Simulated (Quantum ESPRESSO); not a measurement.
Runs of Quantum ESPRESSO 7.5 on AlP. The structure is hexagonal, space group P6_3mc (No. 186). Conventional cell: a = 3.863 Å, b = 3.863 Å, c = 6.341 Å, α = 90.00°, β = 90.00°, γ = 120.00°. Around P (site symmetry 3m) lie 4 Al at 2.37 to 2.38 Å. Al (site symmetry 3m) is surrounded by 4 P at 2.37 to 2.38 Å. Measurements of this composition are mostly on another form, of space group No. 216.

| task | level | potentials or basis | k mesh | cutoff (eV) | symmetry | SCF threshold | form of the LDA correlation | gap on the mesh (eV) | pressure (GPa) | V0 of scaled cells (Å³/atom) | B0 (GPa) |
| --- | --- | --- | --- | --- | --- | --- | --- | --- | --- | --- | --- |
| band structure | r2SCAN | SG15 PBE 1.2 | 6 × 6 × 3 | 1020 | off | 1e-08 Ry | - | 2.30 | 0.9 | - | - |
| single point | PBE | SSSP 1.3 efficiency PBE | 8 × 8 × 4 | 748 | - | 8e-10 Ry | - | 1.94 | 1.6 | - | - |
| equation of state | LDA | GBRV 1.5 LDA | 8 × 8 × 4 | 612 | - | 8e-10 Ry | PZ81 | - | - | 20.04 | (b) |
| equation of state | PBEsol | GBRV 1.5 PBEsol | 8 × 8 × 4 | 612 | - | 8e-10 Ry | - | - | - | (a) | (d) |
| band structure | PBEsol | GBRV 1.5 PBEsol | 8 × 8 × 4 | 612 | - | 8e-10 Ry | - | 1.82 | (c) | - | - |
| band structure | LDA | GBRV 1.5 LDA | 8 × 8 × 4 | 612 | - | 8e-10 Ry | PZ81 | 1.79 | -1.9 | - | - |

Alike in all rows: no spin polarisation; cell as given; smearing fermi-dirac 0.05 eV.

Task: Fill in the values left out.

Result: (a) 20.43; (b) 90; (c) -0.3; (d) 87.

Caveats: the cell was scaled at fixed shape and fractional positions, which overstates the stiffness of a crystal with free parameters, most of all of layers and chains (some runs); some levels on the path didn't converge (some runs); the potentials were made for another functional, which shifts forces and pressure (some runs).

A k mesh can miss the band edges.

The runs don't all hold the same shells in valence.

Wall-clock times with 4 atoms in the input: PBE single point, 32 s; PBEsol band structure, 59 s; LDA band structure, 59 s; LDA equation of state, 96 s; PBEsol equation of state, 1.7 min; r2SCAN band structure, 8.2 min. They ran on 2 MPI ranks of Arm Neoverse V1. Each time covers all that its run computed. The hosts were shared, so the times are rough.
